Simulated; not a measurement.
# CrAgS2 (R3m): a series of runs, part 2 of 2

## Step 6: Single point, BLYP, collinear spin, ferromagnetic start, 18.08 Å³/atom

input.yaml reads:

```yaml
crystal:
  lattice:
    - [1.7487, 1.0096124157, 6.827]
    - [-1.7487, 1.0096124157, 6.827]
    - [0.0, -2.0192248315, 6.827]
  atoms:
    - { symbol: Ag, position: [0.844, 0.844, 0.844] }
    - { symbol: Cr, position: [0.0, 0.0, 0.0], spin: 3.0 }
    - { symbol: S, position: [0.2659, 0.2659, 0.2659] }
    - { symbol: S, position: [0.7287, 0.7287, 0.7287] }
hamiltonian:
  xc: blyp
  pseudopotentials: { kind: paw }
magnetization:
  spin_polarized: true
kpoints:
  mp_grid: { grid: [9, 9, 9] }
scf:
  occupations: { method: fermi_dirac, width: 0.05 }
output:
  forces: true
  stress: true
  eigenvalues: true
```

Potentials or basis: built-in PAW.

The run is started by

```
dft run input.yaml --threads 2 --pin off --max-ram 5120MiB --backend cpu --events-out ev --progress --plain --runs-dir out
```

Wall time 24 s (2 threads of Arm Neoverse V1, shared host); peak memory 0.54 GiB.

Results (log left out):

| Property | Result |
| --- | --- |
| Free energy | -12805.5468 eV |
| Pressure | 6.8 GPa |
| Largest force | 0.484 eV/Å |
| Band gap on the k mesh | 0.70 eV, indirect (least direct gap 0.99 eV) |
| Net moment | 3.00 μB per cell |
| Absolute moment | 3.18 μB per cell |
| Site moments | Ag +0.01; Cr +2.65; S -0.00, -0.04 μB |

Caveat: odd divisions of the mesh miss points on the zone boundary, where band edges often lie, so the gap on the mesh can be too wide; a cell with one magnetic atom can't hold antiferromagnetic order, which such compounds often take; the PAW data sets come from PBE, with cores solved anew for the run's functional, which leaves a small shift of forces and pressure.

## Step 7: Single point, BLYP, collinear spin, ferromagnetic start, 18.44 Å³/atom (volume scaled by 1.02)

input.yaml: that of step 6 with these lines changed.

```diff
@@ -2,5 +2,5 @@
   lattice:
-    - [1.7487, 1.0096124157, 6.827]
-    - [-1.7487, 1.0096124157, 6.827]
-    - [0.0, -2.0192248315, 6.827]
+    - [1.7602811322, 1.0162987855, 6.8722132382]
+    - [-1.7602811322, 1.0162987855, 6.8722132382]
+    - [0.0, -2.0325975711, 6.8722132382]
   atoms:
@@ -23 +23,5 @@
   eigenvalues: true
+  write_density: true
+  write_potential: true
+  elf: true
+  volumetric_format: npy
```

The run is started by

```
dft run input.yaml --threads 2 --pin off --max-ram 5120MiB --backend cpu --events-out ev --progress --plain --runs-dir out
```

It took 32 s on 2 threads of Arm Neoverse V1, shared host; peak memory 0.55 GiB.

The run converged. Its results:

```
Free energy            : -12805.5992 eV
Pressure               : 4.8 GPa
Largest force          : 0.534 eV/Å
Band gap on the k mesh : 0.77 eV, indirect (least direct gap 0.99 eV)
Net moment             : 3.00 μB per cell
Absolute moment        : 3.20 μB per cell
Site moments           : Ag +0.01; Cr +2.67; S -0.01, -0.04 μB
```

Caveat: odd divisions of the mesh miss points on the zone boundary, where band edges often lie, so the gap on the mesh can be too wide; a cell with one magnetic atom can't hold antiferromagnetic order, which such compounds often take; the PAW data sets come from PBE, with cores solved anew for the run's functional, which leaves a small shift of forces and pressure.

## Step 8: Single point, BLYP, collinear spin, ferromagnetic start, 18.80 Å³/atom (volume scaled by 1.04)

input.yaml: that of step 7 with these lines changed.

```diff
@@ -2,5 +2,5 @@
   lattice:
-    - [1.7602811322, 1.0162987855, 6.8722132382]
-    - [-1.7602811322, 1.0162987855, 6.8722132382]
-    - [0.0, -2.0325975711, 6.8722132382]
+    - [1.7717118495, 1.0228983132, 6.9168392499]
+    - [-1.7717118495, 1.0228983132, 6.9168392499]
+    - [0.0, -2.0457966265, 6.9168392499]
   atoms:
@@ -23,5 +23 @@
   eigenvalues: true
-  write_density: true
-  write_potential: true
-  elf: true
-  volumetric_format: npy
```

The run is started by

```
dft run input.yaml --threads 2 --pin off --max-ram 5120MiB --backend cpu --events-out ev --progress --plain --runs-dir out
```

Wall time 27 s (2 threads of Arm Neoverse V1, shared host); peak memory 0.55 GiB.

The run converged. Its results:

- Free energy: -12805.6348 eV
- Pressure: 3.1 GPa
- Largest force: 0.581 eV/Å
- Band gap on the k mesh: 0.84 eV, indirect (least direct gap 1.00 eV)
- Net moment: 3.00 μB per cell
- Absolute moment: 3.23 μB per cell
- Site moments: Ag +0.01; Cr +2.70; S -0.01, -0.05 μB

Caveat: odd divisions of the mesh miss points on the zone boundary, where band edges often lie, so the gap on the mesh can be too wide; a cell with one magnetic atom can't hold antiferromagnetic order, which such compounds often take; the PAW data sets come from PBE, with cores solved anew for the run's functional, which leaves a small shift of forces and pressure.

## Step 9: Single point, BLYP, collinear spin, ferromagnetic start, 19.16 Å³/atom (volume scaled by 1.06)

input.yaml: that of step 8 with these lines changed.

```diff
@@ -2,5 +2,5 @@
   lattice:
-    - [1.7717118495, 1.0228983132, 6.9168392499]
-    - [-1.7717118495, 1.0228983132, 6.9168392499]
-    - [0.0, -2.0457966265, 6.9168392499]
+    - [1.7829969426, 1.0294137647, 6.9608967387]
+    - [-1.7829969426, 1.0294137647, 6.9608967387]
+    - [0.0, -2.0588275296, 6.9608967387]
   atoms:
```

Potentials or basis: built-in PAW.

The run is started by

```
dft run input.yaml --threads 2 --pin off --max-ram 5120MiB --backend cpu --events-out ev --progress --plain --runs-dir out
```

Wall time 27 s (2 threads of Arm Neoverse V1, shared host); peak memory 0.56 GiB.

The run converged. Its results:

```yaml
Free_energy: -12805.6551 eV
Pressure: 1.5 GPa
Largest_force: 0.625 eV/Å
Band_gap_on_the_k_mesh: 0.86 eV, indirect (least direct gap 1.00 eV)
Net_moment: 3.00 μB per cell
Absolute_moment: 3.25 μB per cell
Site_moments: Ag +0.01; Cr +2.72; S -0.02, -0.06 μB
```

Caveat: odd divisions of the mesh miss points on the zone boundary, where band edges often lie, so the gap on the mesh can be too wide; a cell with one magnetic atom can't hold antiferromagnetic order, which such compounds often take; the PAW data sets come from PBE, with cores solved anew for the run's functional, which leaves a small shift of forces and pressure.

## Step 10: Equation of state, BLYP, collinear spin, ferromagnetic start

No new run: the results of the series are fitted here.

What came out:

* Equilibrium volume: 19.53 Å³/atom (rough: see the caveat)
* Bulk modulus at fixed shape and positions: 74 GPa (rough)

Energy against volume, from the lowest point:
| volume (Å³/atom) | energy (meV/atom) |
| --- | --- |
| 16.995 | 96.62 |
| 17.357 | 67.85 |
| 17.718 | 44.86 |
| 18.080 | 27.08 |
| 18.441 | 13.97 |
| 18.803 | 5.09 |
| 19.164 | 0.00 |

Caveat: the potentials were made for another functional, which shifts forces and pressure; the minimum lies near or beyond the end of the volumes run; the cell was scaled at fixed shape and fractional positions, which overstates the stiffness of a crystal with free parameters, most of all of layers and chains.

## Step 11: Band structure, PBE, collinear spin, ferromagnetic start

input.yaml reads:

```yaml
crystal:
  lattice:
    - [1.7487, 1.0096124157, 6.827]
    - [-1.7487, 1.0096124157, 6.827]
    - [0.0, -2.0192248315, 6.827]
  atoms:
    - { symbol: Ag, position: [0.844, 0.844, 0.844] }
    - { symbol: Cr, position: [0.0, 0.0, 0.0], spin: 3.0 }
    - { symbol: S, position: [0.2659, 0.2659, 0.2659] }
    - { symbol: S, position: [0.7287, 0.7287, 0.7287] }
hamiltonian:
  xc: pbe
  pseudopotentials: { kind: nc, accuracy: standard }
magnetization:
  spin_polarized: true
kpoints:
  mp_grid: { grid: [9, 9, 9] }
  band_path:
    path:
      - [[0.0, 0.0, 0.0], [0.5, 0.0, 0.0], [0.5, 0.1812466927, -0.1812466927]]
      - [[0.8187533073, 0.5, 0.1812466927], [0.5, 0.5, 0.5], [0.0, 0.0, 0.0], [0.3406233464, 0.0, -0.3406233464]]
      - [[0.6593766536, 0.3406233464, 0.0], [0.5, 0.5, 0.0], [0.6593766536, 0.6593766536, 0.1812466927], [0.5, 0.5, 0.5]]
      - [[0.5, 0.0, 0.0], [0.8187533073, 0.3406233464, 0.3406233464]]
    npoints: 14
scf:
  occupations: { method: fermi_dirac, width: 0.05 }
  n_extra_bands: 10
output:
  forces: true
  stress: true
  eigenvalues: true
  fatbands: false
  write_density: true
  write_potential: true
  elf: true
  volumetric_format: npy
```

Potentials or basis: PseudoDojo standard (PBE files).

The run is started by

```
dft run input.yaml --threads 2 --pin off --max-ram 5120MiB --backend cpu --events-out ev --progress --plain --runs-dir out
```

Run time: 3.5 min. Hardware: 2 threads of Arm Neoverse V1, shared host; peak memory 2.3 GiB.

Results (log left out):

* Free energy: -7241.0690 eV
* Pressure: 1.4 GPa
* Largest force: 0.522 eV/Å
* Band gap on the k mesh: 0.84 eV, indirect (least direct gap 0.91 eV)
* Band gap along the path: 0.79 eV, indirect (least direct gap 0.91 eV)
* Net moment: 3.00 μB per cell
* Absolute moment: 3.32 μB per cell
* Site moments: Ag +0.00; Cr +2.70; S -0.03, -0.07 μB

Forces in eV/Å, atoms in the order of the input:
```
Ag   0.000  0.000  0.394
Cr   0.000  0.000 -0.081
S    0.000  0.000  0.209
S    0.000  0.000 -0.522
```

Levels at the corners of the path, in eV from the valence-band top:
Spin up:
| point | band 21 | band 22 | band 23 | band 24 | band 25 | band 26 | band 27 | band 28 |
| --- | --- | --- | --- | --- | --- | --- | --- | --- |
| Γ | -1.33 | -1.17 | -0.13 | -0.13 | 2.07 | 2.27 | 2.27 | 5.67 |
| L | -1.45 | -1.26 | -0.82 | -0.60 | 1.57 | 1.91 | 4.03 | 5.19 |
| B1 | -1.84 | -1.10 | -0.50 | -0.44 | 1.29 | 1.78 | 4.04 | 4.61 |
| B | -1.84 | -1.10 | -0.50 | -0.44 | 1.29 | 1.78 | 4.04 | 4.61 |
| Z | -1.30 | -0.49 | -0.49 | -0.48 | 2.48 | 2.48 | 3.82 | 5.11 |
| Γ | -1.33 | -1.17 | -0.13 | -0.13 | 2.07 | 2.27 | 2.27 | 5.67 |
| X | -1.88 | -1.11 | -0.50 | -0.42 | 1.25 | 1.77 | 4.04 | 5.00 |
| Q | -1.88 | -1.11 | -0.50 | -0.42 | 1.25 | 1.77 | 4.04 | 5.00 |
| F | -1.66 | -1.14 | -0.82 | -0.65 | 2.18 | 2.38 | 2.78 | 3.47 |
| P1 | -1.70 | -1.18 | -0.81 | -0.62 | 1.87 | 2.26 | 2.99 | 3.97 |
| Z | -1.30 | -0.49 | -0.49 | -0.48 | 2.48 | 2.48 | 3.82 | 5.11 |
| L | -1.45 | -1.26 | -0.82 | -0.60 | 1.57 | 1.91 | 4.03 | 5.19 |
| P | -1.70 | -1.18 | -0.81 | -0.62 | 1.87 | 2.26 | 2.99 | 3.97 |
Spin down:
```
point  band 19  band 20  band 21  band 22  band 23  band 24
    Γ    -1.35    -0.17    -0.17     1.26     1.61     1.61
    L    -2.40    -1.73    -1.39     1.15     2.49     2.66
   B1    -2.59    -1.72    -1.50     2.02     2.29     2.54
    B    -2.59    -1.72    -1.50     2.02     2.29     2.54
    Z    -2.30    -0.54    -0.54     1.62     1.62     2.25
    Γ    -1.35    -0.17    -0.17     1.26     1.61     1.61
    X    -2.68    -1.70    -1.54     2.02     2.34     2.50
    Q    -2.68    -1.70    -1.54     2.02     2.34     2.50
    F    -2.09    -1.87    -1.52     0.85     2.56     2.74
   P1    -2.07    -1.73    -1.59     0.91     2.56     2.67
    Z    -2.30    -0.54    -0.54     1.62     1.62     2.25
    L    -2.40    -1.73    -1.39     1.15     2.49     2.66
    P    -2.07    -1.73    -1.59     0.91     2.56     2.67
```

Caveat: a cell with one magnetic atom can't hold antiferromagnetic order, which such compounds often take.

## Step 12: Summary

```csv
task,level,potentials or basis,U,cutoff (eV),points for each segment of the path,hubbard projectors,double counting,gap on the mesh (eV),pressure (GPa),moment (μB),largest force (eV/Å)
band structure,PBEsol+U,built-in PAW,"Ag d U = 6.2 eV, Cr d U = 6.2 eV",420,14,ortho-atomic (the default),fll (the default),0.34,3.2,3.00,0.55
equation of state,BLYP,built-in PAW,-,420,-,-,-,-,-,-,-
band structure,PBE,PseudoDojo standard (PBE files),-,1279,14,-,-,0.84,1.4,3.00,0.52
```

Alike in all rows: spin collinear, ferromagnetic start; cell as given; k mesh 9 × 9 × 9; smearing fermi-dirac 0.05 eV.

Caveats: a cell with one magnetic atom can't hold antiferromagnetic order, which such compounds often take (some runs); the magnetic or orbital state may not be the lowest (some runs); the PAW data sets come from PBE, with cores solved anew for the run's functional, which leaves a small shift of forces and pressure (some runs); the potentials were made for another functional, which shifts forces and pressure (some runs); the minimum lies near or beyond the end of the volumes run (some runs); the cell was scaled at fixed shape and fractional positions, which overstates the stiffness of a crystal with free parameters, most of all of layers and chains (some runs).

Absolute energies hang on the potentials; compare differences alone.
